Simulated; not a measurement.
Runs of the program on MgTe. The structure is cubic, space group Fm-3m (No. 225). The conventional cell has a = 5.945 Å, b = 5.945 Å, c = 5.945 Å, α = 90.00°, β = 90.00°, γ = 90.00°. Te (site symmetry m-3m) is surrounded by 6 Mg at 2.97 Å. Around Mg (site symmetry m-3m) lie 6 Te at 2.97 Å. The cell comes from a database or a generator and needn't be the stable form of this composition.

| task | level | cell | smearing | points for each segment of the path | gap on the mesh (eV) | pressure (GPa) | relaxed volume (Å³/atom) |
| --- | --- | --- | --- | --- | --- | --- | --- |
| band structure | PBEsol | as given | fermi-dirac 0.05 eV | 14 | 0.44 | (b) | - |
| single point | PBE | as given | gaussian 0.011 eV | - | 0.46 | 0.7 | - |
| relaxation of cell and atoms | PBE+D4 | relaxed | fermi-dirac 0.05 eV | - | 0.47 | 0.0 | 25.58 |
| relaxation of cell and atoms | RPBE+D3(BJ) | relaxed | fermi-dirac 0.05 eV | - | 0.66 | 0.0 | 20.47 |
| relaxation of cell and atoms | RPBE+D4 | relaxed | fermi-dirac 0.05 eV | - | (c) | 0.0 | (a) |

Alike in all rows: potentials or basis built-in PAW; no spin polarisation; k mesh 8 × 8 × 8; cutoff (eV) 420.

Q: Fill in the values left out.

A: (a) 25.14; (b) -0.9; (c) 0.58.

Caveats: spin-orbit coupling is left out, which moves the levels of the heavy elements; the PAW data sets come from PBE, with cores solved anew for the run's functional, which leaves a small shift of forces and pressure (some runs); the plane-wave basis is chosen anew once the cell has moved, so the energies of steps on either side of that aren't comparable (some runs); the volume moved by over 15 % (some runs).

A k mesh can miss the band edges, and the runs leave out spin-orbit coupling on Te.

Wall-clock times with 2 atoms in the input: PBE single point, 0.44 s; PBEsol band structure, 0.88 s; PBE+D4 cell relaxation, 2.8 s; RPBE+D4 cell relaxation, 2.9 s; RPBE+D3(BJ) cell relaxation, 3.4 s. They ran on 2 threads of AMD EPYC 9R45 (Zen 5) or Intel Xeon 6975P-C (Granite Rapids). Launch command: `dft run input.yaml --threads 2 --pin off --max-ram 5632MiB --backend cpu --events-out ev --progress --plain --runs-dir out`. This isn't a like-for-like benchmark. The hosts were shared with other jobs. The program was a development build.
